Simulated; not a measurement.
# HfSiPt: from the start to rest

The start is HfSiPt, a database entry, slightly rescaled. Where does it settle when we relax cell and atoms, and what is it like there?

Computed, not measured: unnamed code, DFT, r2SCAN, no spin polarisation, plane waves, PAW.

## (1) The cell

It takes space group Pnma (No. 62, orthorhombic). Conventional cell: a = 6.545 Å, b = 3.880 Å, c = 7.501 Å, α = 90.00°, β = 90.00°, γ = 90.00°. Si (site symmetry m) has 4 Pt at 2.47 to 2.57 Å and 5 Hf at 2.71 to 2.83 Å as nearest neighbours. Hf (site symmetry m) is surrounded by 5 Si at 2.71 to 2.83 Å and 6 Pt at 2.96 to 3.08 Å. Pt (site symmetry m) is surrounded by 4 Si at 2.47 to 2.57 Å.

The coordinates stand in the input below.

The first density is read from a saved solution for the starting cell.

## (2) The relaxation

Contents of input.yaml:

```yaml
crystal:
  lattice:
    - [6.54463994, 0.0, 0.0]
    - [0.0, 3.88041486, 0.0]
    - [0.0, 0.0, 7.50100281]
  atoms:
    - { symbol: Si, position: [0.7573, 0.25, 0.6223] }
    - { symbol: Si, position: [0.7427, 0.75, 0.1223] }
    - { symbol: Si, position: [0.2573, 0.25, 0.8777] }
    - { symbol: Si, position: [0.2427, 0.75, 0.3777] }
    - { symbol: Hf, position: [0.0257, 0.25, 0.1779] }
    - { symbol: Hf, position: [0.4743, 0.75, 0.6779] }
    - { symbol: Hf, position: [0.5257, 0.25, 0.3221] }
    - { symbol: Hf, position: [0.9743, 0.75, 0.8221] }
    - { symbol: Pt, position: [0.1448, 0.25, 0.5631] }
    - { symbol: Pt, position: [0.3552, 0.75, 0.0631] }
    - { symbol: Pt, position: [0.6448, 0.25, 0.9369] }
    - { symbol: Pt, position: [0.8552, 0.75, 0.4369] }
  symmetry: { tolerance: 0.0003 }
kpoints:
  mp_grid: { grid: [4, 6, 3], shift: [0, 0, 0] }
magnetization:
  spin_polarized: false
scf:
  occupations: { method: fermi_dirac }
  lower_state_search: "off"
hamiltonian:
  pseudopotentials: { kind: paw }
  xc: r2scan
basis:
  ecutwfc: 500
  fft_grid_basis: typed
relax:
  max_steps: 40
  cell: { p_target: 0.0 }
output:
  forces: true
  stress: true
  eigenvalues: true
  bader: true
  populations: true
  elf: true
  write_potential: true
  volumetric_format: npy
  dos:
    e_range: [-12, 8]
    de: 0.05
    projected: { site_lists: { Hf: [Hf], Pt: [Pt], Si: [Si] } }
checkpoint:
  read: saved_state
```

Launch:

```console
dft run input.yaml --threads 2 --pin off --max-ram 3584MiB --backend cpu --events-out ev --progress --plain --runs-dir out
```

What it wrote, cut to the lines that bear on the results:

```text
Warning: RAYON_NUM_THREADS=2 ignored (pool sized by the plan → 2); use --threads N
[...]
Pseudopotentials: kind: paw
Pseudopotential: Si, paw, valence charge 4, recommended cutoff 500 eV (meta_gga), Si.paw
Pseudopotential: Hf, paw, valence charge 26, recommended cutoff 500 eV (meta_gga), Hf.paw
Pseudopotential: Pt, paw, valence charge 18, recommended cutoff 500 eV (meta_gga), Pt.paw
Functional definition: r2SCAN
[...]
Crystal: 12 atoms, lattice volume = 190.495 Å³
Basis set: ecut = 500 eV, 4811 PW (Γ), exchange–correlation on 192×120×240 points (64 copies of the dense FFT grid, shifted against one another)
Bands: 116, of which v1, the nominal top of the filled ones, is band 96 counted from 1 (95 counted from 0)
Symmetry: 8 space group operations
Space group: Pnma (ITA 62), of the structure as read, at distance tolerance 1.7e-3 Å
k-points: 24 of 72
[...]
SCF iter   1: F=-115649.613907 eV  HF=-115649.606752 eV  |F-HF|=7.15e-3  |Δ(HF+E_count)|=         —  Δρ=1.01e-3  dr2=1.26e-3  dr2_τ=4.05e-3  ethr=6.13e-7  ⟨swp⟩=3.1  Hψ=16837  notcnv=0
[...]
relax step   1: F+E_penalty+E_count = -115649.61461580 eV  Δ(F+E_penalty+E_count) = +0.000e0 eV  max|allowed force component| = 2.148e-1 eV/Å  Δτ_max = 0.0000 Å  P = +1.634 GPa  Ω = 190.495 Å³  (7 SCF iters, dr2 threshold 1.00e-7 eV, accepted)
[...]
relax step   4: F+E_penalty+E_count = -115649.63840399 eV  Δ(F+E_penalty+E_count) = -1.106e-3 eV  max|allowed force component| = 2.325e-2 eV/Å  Δτ_max = 0.0055 Å  P = -0.046 GPa  Ω = 192.062 Å³  energy of the carried Pulay correction = -3.400e-4 eV  (7 SCF iters, dr2 threshold 4.06e-7 eV, accepted)
[...]
relax step   5: F+E_penalty+E_count = -115649.63874447 eV  Δ(F+E_penalty+E_count) = -3.405e-4 eV  max|allowed force component| = 9.845e-3 eV/Å  Δτ_max = 0.0021 Å  P = +0.038 GPa  Ω = 191.972 Å³  energy of the carried Pulay correction = -3.206e-4 eV  (6 SCF iters, dr2 threshold 1.36e-7 eV, accepted)
[...]
SCF iter   2: F=-115649.638748 eV  HF=-115649.638750 eV  |F-HF|=1.87e-6  |Δ(HF+E_count)|=   1.01e-4  Δρ=4.81e-5  dr2=3.84e-6  dr2_τ=6.93e-7  ethr=1.41e-8  ⟨swp⟩=2.0  Hψ=5092  notcnv=0
```

## (3) The log goes on

The log, continued:

```text
SCF iter   3: F=-115649.638770 eV  HF=-115649.638770 eV  |F-HF|=4.92e-7  |Δ(HF+E_count)|=   2.01e-5  Δρ=1.94e-5  dr2=8.68e-7  dr2_τ=6.06e-8  ethr=2.00e-9  ⟨swp⟩=2.4  Hψ=4551  notcnv=0
SCF iter   4: F=-115649.638770 eV  HF=-115649.638770 eV  |F-HF|=1.04e-7  |Δ(HF+E_count)|=   9.16e-8  Δρ=6.78e-6  dr2=9.50e-8  dr2_τ=1.05e-8  ethr=4.52e-10  ⟨swp⟩=2.0  Hψ=4642  notcnv=0
SCF iter   5: F=-115649.638770 eV  HF=-115649.638770 eV  |F-HF|=1.02e-8  |Δ(HF+E_count)|=   3.18e-8  Δρ=3.78e-6  dr2=2.93e-8  dr2_τ=1.76e-9  ethr=8.58e-12  ⟨swp⟩=8.3  Hψ=18446  notcnv=0
SCF iter   6: F=-115649.638770 eV  HF=-115649.638770 eV  |F-HF|=1.60e-10  |Δ(HF+E_count)|=  9.31e-10  Δρ=1.08e-6  dr2=3.59e-9  dr2_τ=1.31e-10  ethr=8.58e-12  ⟨swp⟩=7.0  Hψ=16183  notcnv=0
SCF 6 converged in 6 iterations: F = -115649.638770 eV  dr2 = 3.59e-9
relax step   6: F+E_penalty+E_count = -115649.63876987 eV  Δ(F+E_penalty+E_count) = -2.540e-5 eV  max|allowed force component| = 2.417e-3 eV/Å  Δτ_max = 0.0007 Å  P = -0.001 GPa  Ω = 192.009 Å³  energy of the carried Pulay correction = -3.285e-4 eV  (6 SCF iters, dr2 threshold 1.65e-8 eV, accepted)
Initial wavefunctions: pseudopotential atomic-orbital guess (no wavefunctions were taken with the density)
iter 1 solved again at ethr=1.04e-7 eV; its pass at ethr=3.10e-3 eV (dr2=1.99e-4 eV) is discarded
SCF iter   1: F=-115649.639095 eV  HF=-115649.639033 eV  |F-HF|=6.25e-5  |Δ(HF+E_count)|=         —  Δρ=7.31e-5  dr2=2.37e-7  dr2_τ=6.76e-7  ethr=1.04e-7  ⟨swp⟩=3.1  Hψ=17439  notcnv=0
preconditioner: auto → Kerker (q_TF=auto, 2.728 Å⁻¹)  [metal: Δε(μ)=0.034 eV  Ē_g=15.250 eV  σ=0.100 eV  W_gap=0.09  n_scr=72 (ndim 8)  ℏωp=33.0 eV  f_vac=0.000  D(μ)=1.94/eV (n_scr^D=8)]
SCF iter   2: F=-115649.639116 eV  HF=-115649.639099 eV  |F-HF|=1.70e-5  |Δ(HF+E_count)|=   6.62e-5  Δρ=3.70e-5  dr2=6.02e-8  dr2_τ=6.07e-7  ethr=1.23e-10  ⟨swp⟩=3.0  Hψ=5346  notcnv=0
SCF iter   3: F=-115649.639116 eV  HF=-115649.639116 eV  |F-HF|=2.40e-8  |Δ(HF+E_count)|=   1.69e-5  Δρ=1.94e-6  dr2=1.96e-9  dr2_τ=2.85e-9  ethr=3.14e-11  ⟨swp⟩=2.0  Hψ=4494  notcnv=0
SCF iter   4: F=-115649.639116 eV  HF=-115649.639116 eV  |F-HF|=1.46e-10  |Δ(HF+E_count)|=   2.64e-8  Δρ=6.66e-7  dr2=6.28e-10  dr2_τ=2.03e-10  ethr=1.02e-12  ⟨swp⟩=2.0  Hψ=4996  notcnv=0
SCF iter   5: F=-115649.639116 eV  HF=-115649.639116 eV  |F-HF|=2.47e-10  |Δ(HF+E_count)|=  1.16e-10  Δρ=3.67e-7  dr2=2.16e-10  dr2_τ=2.48e-11  ethr=1.00e-12  ⟨swp⟩=1.0  Hψ=2784  notcnv=0
SCF iter   6: F=-115649.639116 eV  HF=-115649.639116 eV  |F-HF|=2.91e-11  |Δ(HF+E_count)|=  3.20e-10  Δρ=1.56e-7  dr2=4.92e-11  dr2_τ=8.61e-12  ethr=1.00e-12  ⟨swp⟩=6.5  Hψ=13952  notcnv=0
SCF 7 converged in 6 iterations: F = -115649.639116 eV  dr2 = 4.92e-11
relax step   7: F+E_penalty+E_count = -115649.63911602 eV  Δ(F+E_penalty+E_count) = -3.461e-4 eV  max|allowed force component| = 2.417e-3 eV/Å  Δτ_max = 0.0000 Å  P = +0.000 GPa  Ω = 192.009 Å³  stress off target by 2.88e-3 GPa  SCF on the basis re-selected at this cell (its energy is not comparable with the rows above)  (6 SCF iters)
basis re-selected at this cell: Δ(F+E_penalty+E_count) = -3.461e-4 eV, ΔP = +0.001 GPa vs the last step (what re-selecting the basis moved, of the pressure what is left beyond the Pulay correction that the steps carried, after the strain that the cell walked since its last selection, with what the two solves' SCF thresholds leave and, on support functions, any second-order correction that the steps lacked; it is no measure of the basis error at this ecutwfc). This SCF's stress stands 2.88e-3 GPa from its target on what of the cell is left free (relax.cell.stress_tol is 5.00e-2 GPa) and its largest allowed force component is 2.42e-3 eV/Å (relax.f_tol is 1.00e-2 eV/Å): within both
SCF converged after 6 iterations
Free energy (F): -115649.639116 eV
Harris-Foulkes:  -115649.639116 eV  (|F-HF|=2.91e-11)
Internal energy: -115649.570958 eV  (E = F + TS)
E sigma→0 (E₀):  -115649.605037 eV
Entropy (-TS):   -0.068158 eV (-5.680 meV/atom)
Fermi energy:    20.194846 eV
--- Per-component energies (eV) ---
  E_band       = -587.630816
  E_kinetic    = 4423.498067
  E_local      = -28716.927744  (includes V_loc(G=0)·N_el)
  E_nonlocal   = -4102.419740
  E_hartree    = 12950.900561
  E_xc         = -2353.091232
  E_vxc        = -2744.888719  (∫ρ·V_xc dr)
  E_paw        = -67799.315511  (= ΣΔE_a)
  E_vpaw       = 4496.805003  (= ΣTr[D̂ρ^β])
  E_aug_tail   = 0.000592  (compensation charges beyond the density's cutoff)
  E_vtau       = 154.500914  (kinetic-family band-sum trace: ∫τ·v_τ [+ j·A + Jᵃ·Aᵃ] dr)
  E_ewald      = -30052.270329
  E_core_change = 0.054378  (= ΣΔE_core)
  E_smearing   = -0.068158  (= −TS)
  E_closure    = 0.000000  (closes the sum)
  Σ components = -115649.639116   (vs F -115649.639116, Δ=0.00e0)
--- Forces (eV/Å), atoms counted from 1 ---
  atom   1  Si    -0.00132957    -0.00000000     0.00059762
  atom   2  Si     0.00132957    -0.00000000     0.00059762
  atom   3  Si    -0.00132957     0.00000000    -0.00059762
  atom   4  Si     0.00132957     0.00000000    -0.00059762
  atom   5  Hf    -0.00198753     0.00000000     0.00056698
  atom   6  Hf     0.00198753    -0.00000000     0.00056698
  atom   7  Hf    -0.00198753     0.00000000    -0.00056698
  atom   8  Hf     0.00198753    -0.00000000    -0.00056698
  atom   9  Pt    -0.00135237     0.00000000     0.00241688
  atom  10  Pt     0.00135237     0.00000000     0.00241688
  atom  11  Pt    -0.00135237     0.00000000    -0.00241688
  atom  12  Pt     0.00135237    -0.00000000    -0.00241688
  max |Σ_I F_I| component: 1.30e-17 eV/Å
--- Stress (GPa, compression-positive) ---
        0.002879       0.000000      -0.000000
        0.000000      -0.001714       0.000000
       -0.000000       0.000000      -0.000860
  P = ⅓ Tr σ = 0.0001 GPa (0.001 kbar)
--- Band table (eV; the first three rows and the last of 24) ---
  k-point 0: bands = ["-81.3018", "-81.3018", "-81.2950", "-81.2950", "-43.8419", "-43.8353", "-43.8299", "-43.8231", "-34.9918", "-34.9909", "-34.9787", "-34.9776", "-34.9293", "-34.9290", "-34.8959", "-34.8958", "-34.8608", "-34.8608", "-34.8397", "-34.8390", "-12.0254", "-11.9831", "-11.9196", "-11.9146", "-11.9008", "-11.8803", "-11.8521", "-11.8218", "-11.8038", "-11.7999", "-11.7265", "-11.7198", "7.6179", "7.6837", "7.6904", "7.6999", "7.7012", "7.7019", "7.7077", "7.7102", "7.7148", "7.7153", "7.7173", "7.7235", "7.7237", "7.7279", "7.7311", "7.7331", "7.7337", "7.7348", "7.7384", "7.7385", "7.7390", "7.7403", "7.7444", "7.7470", "7.7504", "7.7529", "7.7609", "7.7615", "7.8464", "10.0830", "10.1397", "10.3098", "12.7702", "12.9153", "13.4993", "13.5477", "13.7857", "13.9993", "14.0737", "14.0785", "14.3215", "14.5469", "14.6855", "14.7311", "15.4130", "15.5686", "15.6088", "15.6176", "15.9803", "15.9954", "16.0392", "16.5543", "16.7342", "16.9738", "17.3501", "17.4497", "18.1818", "18.3506", "18.8776", "18.9453", "19.4071", "19.6452", "19.6860", "19.7326", "20.7294", "21.1158", "21.5121", "21.8342", "21.8645", "21.9351", "22.0462", "22.9403", "23.2989", "23.3024", "23.3468", "23.4384", "23.4922", "24.1106", "24.4961", "24.7839", "25.0685", "25.8141", "26.1082", "26.2210"]
  k-point 1: bands = ["-81.3018", "-81.3018", "-81.2950", "-81.2950", "-43.8408", "-43.8379", "-43.8272", "-43.8242", "-34.9916", "-34.9911", "-34.9784", "-34.9779", "-34.9293", "-34.9291", "-34.8959", "-34.8958", "-34.8608", "-34.8608", "-34.8395", "-34.8392", "-12.0163", "-11.9954", "-11.9164", "-11.9137", "-11.8970", "-11.8871", "-11.8387", "-11.8149", "-11.8147", "-11.8041", "-11.7267", "-11.7233", "7.6766", "7.6842", "7.6931", "7.7004", "7.7007", "7.7010", "7.7079", "7.7091", "7.7161", "7.7168", "7.7178", "7.7218", "7.7256", "7.7290", "7.7297", "7.7339", "7.7340", "7.7344", "7.7358", "7.7382", "7.7390", "7.7404", "7.7459", "7.7471", "7.7509", "7.7521", "7.7608", "7.7612", "8.1386", "9.0593", "10.4075", "10.5244", "13.0566", "13.2386", "13.3328", "13.4777", "13.6451", "13.9336", "14.0334", "14.3041", "14.3142", "14.6070", "14.7278", "14.9582", "15.3164", "15.3521", "15.3523", "15.4534", "16.0457", "16.1812", "16.4919", "16.5161", "16.5723", "16.8919", "17.1277", "17.5996", "17.7365", "18.2910", "19.0400", "19.0651", "19.2502", "19.4070", "19.7766", "20.1741", "20.2174", "21.0970", "21.1717", "21.9384", "22.1291", "22.1530", "22.5095", "22.7565", "22.8579", "23.0169", "23.6733", "23.9863", "24.2650", "24.4587", "24.4940", "24.6177", "25.3847", "25.3994", "25.5046", "25.7938"]
  k-point 2: bands = ["-81.3013", "-81.3013", "-81.2955", "-81.2955", "-43.8408", "-43.8341", "-43.8304", "-43.8235", "-34.9914", "-34.9907", "-34.9798", "-34.9790", "-34.9298", "-34.9297", "-34.9013", "-34.9012", "-34.8567", "-34.8566", "-34.8389", "-34.8383", "-12.0199", "-11.9832", "-11.9222", "-11.9203", "-11.9194", "-11.8989", "-11.8479", "-11.8303", "-11.8053", "-11.8003", "-11.7281", "-11.7220", "7.6755", "7.6870", "7.6939", "7.6986", "7.6999", "7.7037", "7.7065", "7.7077", "7.7152", "7.7160", "7.7181", "7.7234", "7.7255", "7.7306", "7.7308", "7.7311", "7.7346", "7.7357", "7.7383", "7.7384", "7.7393", "7.7396", "7.7458", "7.7473", "7.7521", "7.7522", "7.7578", "7.7598", "8.1294", "10.2258", "10.2948", "10.3507", "12.7242", "13.0602", "13.6598", "13.7391", "13.7533", "13.9343", "14.0606", "14.3147", "14.4090", "14.4616", "14.8097", "14.8866", "15.0814", "15.4106", "15.6316", "15.7067", "15.8056", "15.9401", "16.1238", "16.5785", "16.6023", "16.7541", "17.2337", "17.8167", "17.9272", "18.0604", "18.1379", "19.0790", "19.2016", "19.2921", "19.4282", "19.5652", "20.9917", "21.2419", "21.2652", "21.7079", "21.7480", "22.2738", "22.5176", "22.6536", "23.1624", "23.2057", "23.6441", "23.6637", "24.0759", "24.1804", "24.3848", "25.1990", "25.2868", "25.6701", "25.8761", "25.9153"]
  k-point 23: bands = ["-81.2984", "-81.2984", "-81.2984", "-81.2984", "-43.8313", "-43.8313", "-43.8313", "-43.8313", "-34.9872", "-34.9872", "-34.9872", "-34.9872", "-34.9222", "-34.9222", "-34.9222", "-34.9222", "-34.8420", "-34.8420", "-34.8420", "-34.8420", "-11.9643", "-11.9643", "-11.9643", "-11.9643", "-11.9091", "-11.9091", "-11.9091", "-11.9091", "-11.7636", "-11.7636", "-11.7636", "-11.7636", "7.6965", "7.6965", "7.6965", "7.6965", "7.7043", "7.7043", "7.7043", "7.7043", "7.7157", "7.7157", "7.7157", "7.7157", "7.7310", "7.7310", "7.7310", "7.7310", "7.7392", "7.7392", "7.7392", "7.7392", "7.7452", "7.7452", "7.7452", "7.7452", "7.7553", "7.7553", "7.7553", "7.7553", "10.3904", "10.3904", "10.3904", "10.3904", "12.8535", "12.8535", "12.8535", "12.8535", "14.4118", "14.4118", "14.4118", "14.4118", "14.8536", "14.8536", "14.8536", "14.8536", "15.7846", "15.7846", "15.7846", "15.7846", "15.9351", "15.9351", "15.9351", "15.9351", "16.6469", "16.6469", "16.6469", "16.6469", "17.6480", "17.6480", "17.6480", "17.6480", "18.9945", "18.9945", "18.9945", "18.9945", "20.9816", "20.9816", "20.9816", "20.9816", "22.7420", "22.7420", "22.7420", "22.7420", "23.8543", "23.8543", "23.8543", "23.8543", "24.5917", "24.5917", "24.5917", "24.5917", "25.6008", "25.6008", "25.6008", "25.6008"]
--- Relaxed structure (6 steps of the walk, 5 accepted, 1 SCFs on fresh bases) ---
  F+E_penalty+E_count = -115649.63911602 eV   max|allowed force component| = 2.417e-3 eV/Å   (the final SCF, on the basis selected at the relaxed cell)
  cell:  # Å, volume = 192.0088 Å³
    - [6.564167295690163, -6.435271756343137e-34, 4.655047282180422e-34]
    - [-3.6303762694806293e-34, 3.8865354348289336, -1.7047349887080714e-34]
    - [5.3352855259319595e-34, -3.2953234130756222e-34, 7.526253394709502]
  atoms:
    - { symbol: Si, position: [0.7612511908765883, 0.25, 0.6224605574949005] }
    - { symbol: Si, position: [0.7387488091234118, 0.75, 0.12246055749490047] }
    - { symbol: Si, position: [0.2612511908765884, 0.25, 0.8775394425050995] }
    - { symbol: Si, position: [0.2387488091234116, 0.75, 0.37753944250509947] }
    - { symbol: Hf, position: [0.025224793981950006, 0.25, 0.1769314597113884] }
    - { symbol: Hf, position: [0.47477520601805, 0.75, 0.6769314597113885] }
    - { symbol: Hf, position: [0.52522479398195, 0.25, 0.3230685402886116] }
    - { symbol: Hf, position: [0.9747752060180501, 0.75, 0.8230685402886114] }
    - { symbol: Pt, position: [0.14531825780111235, 0.25, 0.5655349753034578] }
    - { symbol: Pt, position: [0.3546817421988877, 0.75, 0.06553497530345762] }
    - { symbol: Pt, position: [0.6453182578011122, 0.25, 0.9344650246965421] }
    - { symbol: Pt, position: [0.8546817421988879, 0.75, 0.4344650246965423] }
--- Löwdin populations: 12 sites ---
  site symbol       q [e]
     0     Si      4.3750
     1     Si      4.3750
     2     Si      4.3750
     3     Si      4.3750
     4     Hf     25.7218
     5     Hf     25.7218
     6     Hf     25.7218
     7     Hf     25.7218
     8     Pt     17.6045
     9     Pt     17.6045
    10     Pt     17.6045
    11     Pt     17.6045
  spilling = 0.006224 (of n_electrons = 192.000000)
--- Bader charges: 12 sites ---
  site symbol  charge [e]  shift [e]
     0     Si     -0.1420     0.0053
     1     Si     -0.1420     0.0053
     2     Si     -0.1420     0.0053
     3     Si     -0.1420     0.0053
     4     Hf      1.6846     0.0002
     5     Hf      1.6846     0.0002
     6     Hf      1.6846     0.0002
     7     Hf      1.6846     0.0002
     8     Pt     -1.5427     0.0054
     9     Pt     -1.5427     0.0054
    10     Pt     -1.5427     0.0054
    11     Pt     -1.5427     0.0054
  estimated error of the sums over rays = 9.0e-4 e
```

It took 5.6 min on 2 threads of Intel Xeon Platinum 8259CL at 2.50GHz (Skylake/Cascade Lake), shared host; peak memory 1.4 GiB.

Step by step:

| step | energy from step 1 (eV/cell) | largest force component (eV/Å) | pressure (GPa) | volume (Å³) |
| --- | --- | --- | --- | --- |
| 1 | 0.0000 | 0.2148 | 1.63 | 190.49 |
| 2x | 0.0156 | 0.1030 | -2.49 | 194.58 |
| 3 | -0.0227 | 0.0409 | -0.21 | 192.23 |
| 4 | -0.0238 | 0.0232 | -0.05 | 192.06 |
| 5 | -0.0241 | 0.0098 | 0.04 | 191.97 |
| 6 | -0.0242 | 0.0024 | 0.00 | 192.01 |
| 7 | -0.0245 | 0.0024 | 0.00 | 192.01 |

Step 1 is the start. Step 7 repeats the geometry before on a plane-wave basis chosen anew for that cell, so the energy can jump there without any move; the table keeps such jumps. 1 step was tried and not accepted (marked x).

| input's cell | before | after | change |
| --- | --- | --- | --- |
| a (Å) | 6.545 | 6.564 | +0.3 % |
| b (Å) | 3.880 | 3.887 | +0.2 % |
| c (Å) | 7.501 | 7.526 | +0.3 % |
| volume (Å³/atom) | 15.87 | 16.00 | +0.8 % |

The largest move, 0.03 Å, apart from the change of the cell, is shared by several atoms, Si4 among them.

## (4) Density of states

Counts of states in windows (eV from the Fermi level; tetrahedra), total and projected:

| from | to | total | Hf d | Pt d | Si p |
| --- | --- | --- | --- | --- | --- |
| -8.0 | -7.0 | 4.77 | 0.61 | 1.49 | 1.50 |
| -7.0 | -6.0 | 7.00 | 0.60 | 3.97 | 1.61 |
| -6.0 | -5.0 | 12.45 | 0.98 | 8.93 | 1.86 |
| -5.0 | -4.0 | 12.38 | 1.17 | 8.99 | 1.46 |
| -4.0 | -3.0 | 9.03 | 1.21 | 5.94 | 1.02 |
| -3.0 | -2.0 | 7.22 | 2.11 | 2.52 | 1.78 |
| -2.0 | -1.0 | 5.71 | 2.30 | 1.36 | 1.53 |
| -1.0 | 0.0 | 5.43 | 2.74 | 1.36 | 0.96 |
| 0.0 | 1.0 | 4.12 | 2.48 | 0.91 | 0.45 |
| 1.0 | 2.0 | 5.37 | 3.55 | 0.80 | 0.48 |
| 2.0 | 3.0 | 7.19 | 4.78 | 0.65 | 0.65 |
| 3.0 | 4.0 | 8.01 | 4.91 | 0.52 | 0.79 |
| 4.0 | 5.0 | 7.50 | 3.22 | 0.37 | 0.95 |

## (5) How the electrons are shared

By element, from the tables in the log (a charge is positive for electrons lost): Löwdin charges also hold the electrons that the projection spills.

| element | atoms | Bader charge (e) | Bader volume (Å³) | Löwdin charge (e) |
| --- | --- | --- | --- | --- |
| Si | 4 | -0.14 | 14.0 | -0.38 |
| Hf | 4 | +1.68 | 13.2 | +0.28 |
| Pt | 4 | -1.54 | 20.8 | +0.40 |

Löwdin charges rest on a small set of atomic orbitals that misses 0.6 % of the electrons, so they need not add up to the cell's charge and can differ from Bader's even in sign.

(Continued in part 2 of 2.)
